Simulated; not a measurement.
input.yaml

```yaml
crystal:
  lattice:
    - [-2.1363868607, 2.1363868607, 5.6692215089]
    - [2.1363868607, -2.1363868607, 5.6692215089]
    - [2.1363868607, 2.1363868607, -5.6692215089]
  atoms:
    - { symbol: Na, position: [0.0, 0.0, 0.0] }
    - { symbol: Ga, position: [0.3890338514, 0.3890338514, 0.0] }
    - { symbol: Ga, position: [0.6109661486, 0.6109661486, 0.0] }
    - { symbol: Ga, position: [0.75, 0.25, 0.5] }
    - { symbol: Ga, position: [0.25, 0.75, 0.5] }
basis:
  ecutwfc: 420
kpoints:
  mp_grid: { grid: [12, 12, 12] }
hamiltonian:
  xc: pbesol
scf:
  occupations: { method: gaussian, width: 0.1 }
output:
  forces: true
  stress: true
  eigenvalues: true
  write_density: true
  write_potential: true
  elf: true
  volumetric_format: npy
relax:
  adjacent_minimum: "off"
  f_tol: 0.01
  max_steps: 30
  cell: { stress_tol: 0.1, fix: [volume] }
```

Launched with
```bash
dft run input.yaml --threads 1 --pin off --max-ram 2560MiB --backend cpu --events-out ev --progress --plain --runs-dir out
```

Computed with an electronic-structure code, DFT PBEsol, scalar-relativistic, plane waves, PAW.

Part of what the program printed, abridged:

```
Pseudopotentials: kind: paw
Pseudopotential: Na, paw, valence charge 9, recommended cutoff 420 eV (normal)
Pseudopotential: Ga, paw, valence charge 13, recommended cutoff 420 eV (normal)
Functional definition: PBEsol
Crystal: 5 atoms, lattice volume = 103.501 Å³
Basis set: ecut = 420 eV, 2019 PW (Γ), exchange–correlation on 90×90×90 points (8 copies of the dense FFT grid, shifted against one another)
Bands: 37, of which v1, the nominal top of the filled ones, is band 31 counted from 1 (30 counted from 0)
Symmetry: 16 space group operations
Space group: I4/mmm (ITA 139), of the structure as read, at distance tolerance 4.7e-5 Å
k-points: 163 of 1728
Initial density: superposition of atomic densities (neutral atoms: chi_scale 0, normalization atom), corrected by the library's trained network
Initial wavefunctions: pseudopotential atomic-orbital guess
Functional: x = pbesol(κ = 0.804, μ = 0.12345679), c = pbesol(β = 0.046)
SCF iter   1: F=—  HF=-16449.378478 eV  |F-HF|=—  |Δ(HF+E_count)|=         —  Δρ=3.00e-3  dr2=2.65e-2  ethr=1.77e-3  ⟨swp⟩=5.9  Hψ=22543  notcnv=0
SCF iter   2: F=—  HF=-16449.370544 eV  |F-HF|=—  |Δ(HF+E_count)|=   7.93e-3  Δρ=1.73e-3  dr2=1.25e-2  ethr=4.34e-5  ⟨swp⟩=1.2  Hψ=8069  notcnv=0
SCF iter   3: F=—  HF=-16449.368029 eV  |F-HF|=—  |Δ(HF+E_count)|=   2.52e-3  Δρ=7.83e-4  dr2=2.70e-3  ethr=2.05e-5  ⟨swp⟩=2.0  Hψ=6410  notcnv=0
SCF iter   4: F=—  HF=-16449.367342 eV  |F-HF|=—  |Δ(HF+E_count)|=   6.87e-4  Δρ=4.52e-4  dr2=3.30e-4  ethr=4.43e-6  ⟨swp⟩=2.0  Hψ=10046  notcnv=0
SCF iter   5: F=—  HF=-16449.367276 eV  |F-HF|=—  |Δ(HF+E_count)|=   6.60e-5  Δρ=1.92e-4  dr2=1.04e-4  ethr=5.40e-7  ⟨swp⟩=2.0  Hψ=9352  notcnv=0
SCF iter   6: F=—  HF=-16449.367235 eV  |F-HF|=—  |Δ(HF+E_count)|=   4.12e-5  Δρ=1.08e-4  dr2=1.70e-5  ethr=1.71e-7  ⟨swp⟩=2.0  Hψ=10093  notcnv=0
SCF iter   7: F=—  HF=-16449.367213 eV  |F-HF|=—  |Δ(HF+E_count)|=   2.22e-5  Δρ=5.27e-5  dr2=4.21e-6  ethr=2.78e-8  ⟨swp⟩=2.0  Hψ=10576  notcnv=0  defer=1
SCF iter   8: F=—  HF=-16449.367210 eV  |F-HF|=—  |Δ(HF+E_count)|=   2.95e-6  Δρ=2.22e-5  dr2=5.17e-7  ethr=6.91e-9  ⟨swp⟩=2.0  Hψ=10039  notcnv=0  defer=1
SCF iter   9: F=-16449.367210 eV  HF=-16449.367210 eV  |F-HF|=6.02e-8  |Δ(HF+E_count)|=   9.43e-8  Δρ=1.02e-5  dr2=6.62e-8  ethr=1.64e-10  ⟨swp⟩=10.2  Hψ=42702  notcnv=0
SCF 1 converged in 9 iterations: F = -16449.367210 eV  dr2 = 6.62e-8
relax step   1: F+E_penalty+E_count = -16449.36720951 eV  Δ(F+E_penalty+E_count) = +0.000e0 eV  max|allowed force component| = 4.507e-2 eV/Å  Δτ_max = 0.0000 Å  P = -2.485 GPa  Ω = 103.501 Å³  fix = [volume]  reactions: volume -2.485 GPa (9 SCF iters, dr2 threshold 1.00e-7 eV, accepted)
Initial density: handed on by an earlier stage of this run
Initial wavefunctions: those handed on with the density
SCF iter   1: F=—  HF=-16449.367641 eV  |F-HF|=—  |Δ(HF+E_count)|=         —  Δρ=3.11e-4  dr2=3.84e-5  ethr=7.39e-8  ⟨swp⟩=2.3  Hψ=27920  notcnv=0
SCF iter   2: F=—  HF=-16449.367638 eV  |F-HF|=—  |Δ(HF+E_count)|=   2.21e-6  Δρ=1.77e-4  dr2=1.65e-5  ethr=6.30e-8  ⟨swp⟩=1.0  Hψ=6031  notcnv=0
SCF iter   3: F=—  HF=-16449.367636 eV  |F-HF|=—  |Δ(HF+E_count)|=   2.89e-6  Δρ=2.37e-5  dr2=1.08e-6  ethr=2.70e-8  ⟨swp⟩=2.0  Hψ=6953  notcnv=0
SCF iter   4: F=—  HF=-16449.367635 eV  |F-HF|=—  |Δ(HF+E_count)|=   1.54e-7  Δρ=1.21e-5  dr2=2.33e-7  ethr=1.77e-9  ⟨swp⟩=2.0  Hψ=10348  notcnv=0
SCF iter   5: F=-16449.367635 eV  HF=-16449.367635 eV  |F-HF|=7.12e-8  |Δ(HF+E_count)|=   1.29e-7  Δρ=6.07e-6  dr2=8.28e-8  ethr=2.08e-10  ⟨swp⟩=8.0  Hψ=39382  notcnv=0
SCF 2 converged in 5 iterations: F = -16449.367635 eV  dr2 = 8.28e-8
  Residual-converged pass: ⟨swp⟩=1.0  Hψ=6683  notcnv=0  max |occ|·‖R‖ = 7.1e-9 eV (tolerance 1.0e-8 eV) dr2=8.28e-8  dr2_onsite=2.05e-8  max |Δocc| = 1.1e-10
relax step   2: F+E_penalty+E_count = -16449.36763517 eV  Δ(F+E_penalty+E_count) = -4.257e-4 eV  max|allowed force component| = 5.458e-3 eV/Å  Δτ_max = 0.0047 Å  P = -2.432 GPa  Ω = 103.501 Å³  fix = [volume]  reactions: volume -2.432 GPa (5 SCF iters, dr2 threshold 1.27e-7 eV, accepted)
Initial wavefunctions: pseudopotential atomic-orbital guess (no wavefunctions were taken with the density)
SCF iter   1: F=—  HF=-16449.367566 eV  |F-HF|=—  |Δ(HF+E_count)|=         —  Δρ=2.22e-4  dr2=1.17e-6  ethr=2.42e-7  ⟨swp⟩=2.1  Hψ=34850  notcnv=0
SCF iter   2: F=—  HF=-16449.367617 eV  |F-HF|=—  |Δ(HF+E_count)|=   5.05e-5  Δρ=1.12e-4  dr2=3.19e-7  ethr=1.92e-9  ⟨swp⟩=2.0  Hψ=10652  notcnv=0
SCF iter   3: F=—  HF=-16449.367638 eV  |F-HF|=—  |Δ(HF+E_count)|=   2.11e-5  Δρ=3.56e-6  dr2=1.60e-8  ethr=5.23e-10  ⟨swp⟩=2.0  Hψ=10684  notcnv=0
SCF iter   4: F=—  HF=-16449.367638 eV  |F-HF|=—  |Δ(HF+E_count)|=   5.28e-9  Δρ=1.98e-6  dr2=9.36e-9  ethr=2.63e-11  ⟨swp⟩=2.0  Hψ=9896  notcnv=0
SCF iter   5: F=—  HF=-16449.367638 eV  |F-HF|=—  |Δ(HF+E_count)|=   1.54e-9  Δρ=8.94e-7  dr2=1.41e-9  ethr=1.53e-11  ⟨swp⟩=2.0  Hψ=6523  notcnv=0
SCF iter   6: F=-16449.367638 eV  HF=-16449.367638 eV  |F-HF|=2.18e-11  |Δ(HF+E_count)|=  2.91e-11  Δρ=2.54e-7  dr2=3.13e-11  ethr=1.00e-12  ⟨swp⟩=4.3  Hψ=32657  notcnv=0
SCF 3 converged in 6 iterations: F = -16449.367638 eV  dr2 = 3.13e-11
SCF converged after 6 iterations
Free energy (F): -16449.367638 eV
Harris-Foulkes:  -16449.367638 eV  (|F-HF|=2.18e-11)
Internal energy: -16449.361606 eV  (E = F + TS)
E sigma→0 (E₀):  -16449.364622 eV
Entropy (-TS):   -0.006032 eV (-1.206 meV/atom)
Fermi energy:    7.472920 eV
--- Per-component energies (eV) ---
  E_band       = -437.517873
  E_kinetic    = 581.970865
  E_local      = -9223.792039  (includes V_loc(G=0)·N_el)
  E_nonlocal   = 1810.891225
  E_hartree    = 4171.910382
  E_xc         = -313.296781
  E_vxc        = -282.715796  (∫ρ·V_xc dr)
  E_paw        = -8041.725848  (= ΣΔE_a)
  E_vpaw       = -1667.692185  (= ΣTr[D̂ρ^β])
  E_aug_tail   = -0.000447  (compensation charges beyond the density's cutoff)
  E_ewald      = -5438.825569
  E_core_change = 3.506605  (= ΣΔE_core)
  E_smearing   = -0.006032  (= −TS)
--- Forces (eV/Å), atoms counted from 1 ---
  atom   1  Na     0.00000000     0.00000000     0.00000000
  atom   2  Ga     0.00000000     0.00000000     0.00547211
  atom   3  Ga     0.00000000     0.00000000    -0.00547211
  atom   4  Ga     0.00000000     0.00000000     0.00000000
  atom   5  Ga     0.00000000     0.00000000     0.00000000
--- Stress (GPa, compression-positive) ---
       -2.425276       0.000000       0.000000
        0.000000      -2.425276       0.000000
        0.000000       0.000000      -2.444286
  P = ⅓ Tr σ = -2.4316 GPa (-24.316 kbar)
--- Band table (eV; the first three rows and the last of 163) ---
  k-point 0: bands = ["-44.6689", "-16.7580", "-16.7508", "-16.7508", "-7.4982", "-7.4954", "-7.4864", "-7.4864", "-7.4369", "-7.3560", "-7.3263", "-7.3253", "-7.3253", "-7.2054", "-7.2034", "-7.1589", "-7.1120", "-7.1069", "-7.1061", "-7.1061", "-7.0913", "-7.0421", "-7.0421", "-7.0277", "-2.8069", "2.0051", "2.7549", "5.4682", "5.9874", "5.9874", "8.4991", "8.4991", "9.1448", "9.7852", "10.6399", "13.8433", "13.8433"]
  k-point 1: bands = ["-44.6689", "-16.7579", "-16.7512", "-16.7512", "-7.5017", "-7.4863", "-7.4831", "-7.4736", "-7.4353", "-7.3603", "-7.3531", "-7.3226", "-7.2944", "-7.2054", "-7.2053", "-7.1604", "-7.1320", "-7.1114", "-7.1100", "-7.0994", "-7.0991", "-7.0580", "-7.0319", "-7.0142", "-2.6966", "2.0390", "2.7974", "4.4390", "5.6867", "7.2473", "7.8009", "7.9739", "9.7317", "10.6308", "11.3300", "12.3736", "13.9790"]
  k-point 2: bands = ["-44.6689", "-16.7577", "-16.7522", "-16.7520", "-7.5019", "-7.4746", "-7.4611", "-7.4489", "-7.4309", "-7.3745", "-7.3722", "-7.3196", "-7.2625", "-7.2103", "-7.2022", "-7.1850", "-7.1658", "-7.1249", "-7.1081", "-7.1050", "-7.0897", "-7.0760", "-7.0211", "-7.0010", "-2.3668", "2.0983", "2.8926", "3.4222", "5.2309", "6.8699", "7.1119", "8.9479", "10.4424", "11.0846", "11.9617", "12.6690", "13.2047"]
  k-point 162: bands = ["-44.6689", "-16.7582", "-16.7509", "-16.7509", "-7.5213", "-7.4905", "-7.4312", "-7.4312", "-7.4039", "-7.4039", "-7.3693", "-7.3466", "-7.3406", "-7.2897", "-7.2286", "-7.1407", "-7.1199", "-7.1199", "-7.1120", "-7.0976", "-7.0963", "-7.0026", "-7.0026", "-6.9807", "-2.3715", "-0.2832", "5.3494", "5.5804", "5.5804", "7.2252", "8.4369", "8.6076", "10.4233", "10.4233", "10.9018", "11.8931", "11.8931"]
--- Relaxed structure (2 steps of the walk, 2 accepted, 1 SCFs on fresh bases) ---
  F+E_penalty+E_count = -16449.36763766 eV   max|allowed force component| = 5.472e-3 eV/Å   (the final SCF, on the basis selected at the relaxed cell)
  cell:  # Å, volume = 103.5007 Å³
    - [-2.13940704, 2.13940704, 5.65322643]
    - [2.13940704, -2.13940704, 5.65322643]
    - [2.13940704, 2.13940704, -5.65322643]
  atoms:
    - { symbol: Na, position: [0.0, 0.0, 0.0] }
    - { symbol: Ga, position: [0.38861595, 0.38861595, 0.0] }
    - { symbol: Ga, position: [0.61138404, 0.61138404, 0.0] }
    - { symbol: Ga, position: [0.75, 0.24999999, 0.5] }
    - { symbol: Ga, position: [0.24999999, 0.75, 0.5] }
```

The relaxation met its thresholds.

The run took 120 s on 1 thread of AMD EPYC 7R43 64-Core Processor (Zen 3) (shared host), peak memory 0.81 GiB.